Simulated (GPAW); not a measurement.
The system is SrFeO3.

```
Sr Fe O
1.0
     3.82881    0.00000    0.00000
     0.00000    3.82881    0.00000
     0.00000    0.00000    3.82881
Sr Fe O
1 1 3
Direct
  0.00000 0.00000 0.00000
  0.50000 0.50000 0.50000
  0.50000 0.50000 0.00000
  0.50000 0.00000 0.50000
  0.00000 0.50000 0.50000
```

The cell is a database's computed one.

Base run:

| Property | Result |
| --- | --- |
| Program | GPAW 26.7.0 |
| Functional | BLYP |
| Potentials or basis | PAW data sets generated in the run's folder for this functional |
| Cutoff | 800 eV |
| Basis | pw |
| k mesh | 5 × 5 × 5 |
| Occupations | fermi-dirac, width 0.05 eV |
| Spin | collinear spin, ferromagnetic start |
| Starting moments | [0.0, 3.0, 0.0, 0.0, 0.0] μB |

Its results: pressure 6.5 GPa; net moment 3.09 μB per cell; site moments Sr +0.01; Fe +2.58; O +0.09 μB.

**Question.** After a change of settings the same cell gave: pressure -4.7 GPa; net moment 3.10 μB per cell; site moments Sr +0.01; Fe +2.60; O +0.09 μB. Which change was it?
A. functional from BLYP to PBEsol
B. functional from BLYP to LDA; potentials or basis from PAW data sets generated in the run's folder for this functional to the program's PAW data sets (release 1.2.1) made for this functional
C. functional from BLYP to revPBE; potentials or basis from PAW data sets generated in the run's folder for this functional to the program's PAW data sets (release 1.2.1) made for this functional
D. functional from BLYP to PBE; potentials or basis from PAW data sets generated in the run's folder for this functional to GPAW PAW data sets (gpaw-data 1.2.1)

**Answer.** A.

PBEsol binds more tightly than BLYP, so the same cell stands under less pressure.

Caveats: a cell with one magnetic atom can't hold antiferromagnetic order, which such compounds often take.

Cost: 7 timed runs behind this (inputs of 5 atoms) took 2.3 to 5.6 min of wall time each (median 2.4 min), on one thread of Arm Neoverse V2. Among them: LDA band structure, 2.3 min; PBE band structure, 2.3 min; PBEsol band structure, 2.4 min; revPBE band structure, 2.4 min; BLYP band structure, 2.7 min. This isn't a like-for-like benchmark. The hosts were shared with other jobs.
